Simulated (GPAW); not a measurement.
The system is Cu.

```
Cu
1.0
     0.00000    1.80750    1.80750
     1.80750    0.00000    1.80750
     1.80750    1.80750    0.00000
Cu
1
Direct
  0.00000 0.00000 0.00000
```

```yaml
Program: GPAW 26.7.0
Task: relaxation of cell and atoms
Functional: PBEsol
Potentials_or_basis: PAW data sets generated in the run's folder for this functional
Cutoff: 600 eV
Basis: pw
k_mesh: 13 × 13 × 13
Occupations: fermi-dirac, width 0.05 eV
Spin: no spin polarisation
```

At the start: pressure -4.7 GPa; volume 11.81 Å³/atom.

Task: Where does the relaxation end?

Result: Over 3 steps the energy falls by 5.0 meV/atom and the volume is 11.44 Å³/atom (-3.1 %); space group Fm-3m (No. 225, to 0.05 Å).

Step by step:
```
step  energy change (eV)  largest force (eV/Å)  pressure (GPa)  volume (Å³)
   1              0.0000                0.0000           -4.74        11.81
   2             -0.0038                0.0000           -2.56        11.63
   3             -0.0050                0.0000            0.13        11.44
```

Final structure:
```
Cu
1.0
     0.00000    1.78833    1.78833
     1.78833    0.00000    1.78833
     1.78833    1.78833    0.00000
Cu
1
Direct
  0.00000 0.00000 0.00000
```

Caveat: with this Cu data set, volumes or pressures lay over 1.5 % or 2 GPa off other programs in two to four cells of ten; the real-space grid changes only in steps as the cell moves.

Cost: the PBEsol cell relaxation behind this took 33 s of wall time on one thread of Arm Neoverse V1. The host was shared, so the time is rough.
